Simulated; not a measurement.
# SrBi2O4: the band gap up the ladder of functionals

The task here is to estimate one member of a computed series from the others.

Code: an electronic-structure code. PAW datasets, plane waves. Calculated at 0 K for a non-magnetic cell.

**Starting point**

The cell was relaxed beforehand with r2SCAN+rVV10.

Space group C2/m (No. 12), monoclinic; conventional cell a = 19.223 Å, b = 4.328 Å, c = 5.990 Å, β = 93.5°, 17.76 Å³ an atom. Around Sr lie 7 O at 2.49–2.78 Å; around Bi lie 4 O at 2.04–2.28 Å; around Bi lie 4 O at 2.01–2.28 Å; around O lie 3 Bi at 2.17–2.28 Å and 1 Sr at 2.78 Å; around O lie 1 Bi at 2.01 Å and 3 Sr at 2.49–2.55 Å.

As a file:

```cif
data_structure
_symmetry_space_group_name_H-M 'C2/m'
_symmetry_Int_Tables_number 12
_cell_length_a 19.2231
_cell_length_b 4.3277
_cell_length_c 5.9905
_cell_angle_alpha 90.000
_cell_angle_beta 93.539
_cell_angle_gamma 90.000
_cell_volume 497.41
loop_
_atom_site_label
_atom_site_type_symbol
_atom_site_symmetry_multiplicity
_atom_site_Wyckoff_symbol
_atom_site_fract_x
_atom_site_fract_y
_atom_site_fract_z
_atom_site_occupancy
Sr1 Sr 4 i 0.26513 0.50000 0.73948 1
Bi1 Bi 4 i 0.07518 0.50000 0.27420 1
Bi2 Bi 4 i 0.39899 0.50000 0.18799 1
O1 O 4 i 0.40857 0.50000 0.82871 1
O2 O 4 i 0.29438 0.50000 0.14992 1
O3 O 4 i 0.17323 0.50000 0.42365 1
O4 O 4 i 0.40570 0.00000 0.07398 1
```

Set-up of the first run:

Input file input.yaml:

```yaml
crystal:
  lattice:
    - [9.6099119299, -2.1638430966, 0.1783306959]
    - [9.6099119299, 2.1638430966, 0.1783306959]
    - [-0.4806365519, 0.0, 5.9711701553]
  atoms:
    - { symbol: Sr, position: [0.7651256811, 0.7651256811, 0.739484487] }
    - { symbol: Sr, position: [0.2348743189, 0.2348743189, 0.260515513] }
    - { symbol: Bi, position: [0.5751797773, 0.5751797773, 0.2741983414] }
    - { symbol: Bi, position: [0.4248202227, 0.4248202227, 0.7258016586] }
    - { symbol: Bi, position: [0.8989936365, 0.8989936365, 0.1879900819] }
    - { symbol: Bi, position: [0.1010063635, 0.1010063635, 0.8120099181] }
    - { symbol: O, position: [0.9085712091, 0.9085712091, 0.8287110326] }
    - { symbol: O, position: [0.0914287909, 0.0914287909, 0.1712889674] }
    - { symbol: O, position: [0.7943763452, 0.7943763452, 0.1499211978] }
    - { symbol: O, position: [0.2056236548, 0.2056236548, 0.8500788022] }
    - { symbol: O, position: [0.6732270013, 0.6732270013, 0.423649084] }
    - { symbol: O, position: [0.3267729987, 0.3267729987, 0.576350916] }
    - { symbol: O, position: [0.4056967046, 0.4056967046, 0.0739795954] }
    - { symbol: O, position: [0.5943032954, 0.5943032954, 0.9260204046] }
kpoints:
  mp_grid: { grid: [6, 6, 4] }
  band_path:
    path:
      - [[0.0, 0.0, 0.0], [-0.2627192364749, 0.2627192364749, 2.976731253353e-19]]
      - [[-0.7372807635251, -0.2627192364749, 1.202665119052e-17], [-0.5, -0.5, 1.202665119052e-17], [0.0, 0.0, 0.0], [-0.5, -0.5, 0.5], [-0.7398001147476, -0.2601998852524, 0.5]]
      - [[-0.2601998852524, 0.2601998852524, 0.5], [2.69413930991e-20, 2.69413930991e-20, 0.5], [0.0, 0.0, 0.0]]
      - [[-0.5, -4.650507507127e-17, 0.5], [0.0, 0.0, 0.0], [-0.5, -4.635253623871e-17, 7.101765606615e-18]]
    npoints: 10
hamiltonian:
  xc: pbe
scf:
  occupations: { method: fermi_dirac, width: 0.02 }
  n_extra_bands: 7
output:
  forces: true
  stress: true
  eigenvalues: true
```

Steps of the session up to this table: PBE band path; r2SCAN; HSE06 at the same geometry; PBE+SOC; Single point with PBE0.

One of the session's tables, all rows but one given; the rest of the session is left out.

| level | gap (eV) |
| --- | --- |
| PBE | 2.67 |
| r2SCAN | ? |
| HSE06 | 3.73 |
| PBE+SOC | 2.52 |
| PBE0 | 4.42 |

Estimate the missing values for r2SCAN.

**Answer.** gap (eV): 3.11. In the column «gap (eV)» it lies between PBE (2.67) and HSE06 (3.73).

Meshes: PBE 6×6×4, r2SCAN 6×6×4, HSE06 4×4×4, PBE+SOC 6×6×4, PBE0 4×4×4

PBE reaches 72 % of the HSE06 value, and r2SCAN 83 %. PBE0 lies 0.69 eV above HSE06, which differs from it by screening the long-range exchange.

To keep in mind: Warnings in the runs' records: stress scf threshold loose, stress exchange threshold loose.

Time and hardware: 5 timed runs behind this (inputs of 14 atoms) took 39 s to 4.8 min of wall time each (median 82 s), on one NVIDIA H100 GPU, with 2 threads of AMD EPYC 7R13 (Zen 3). Of these: r2SCAN single point, 39 s; PBE band structure, 55 s; PBE0 single point, 4.5 min; HSE06 single point, 4.8 min. Each time covers all that its run computed. The hosts were shared, and the program was a development build.
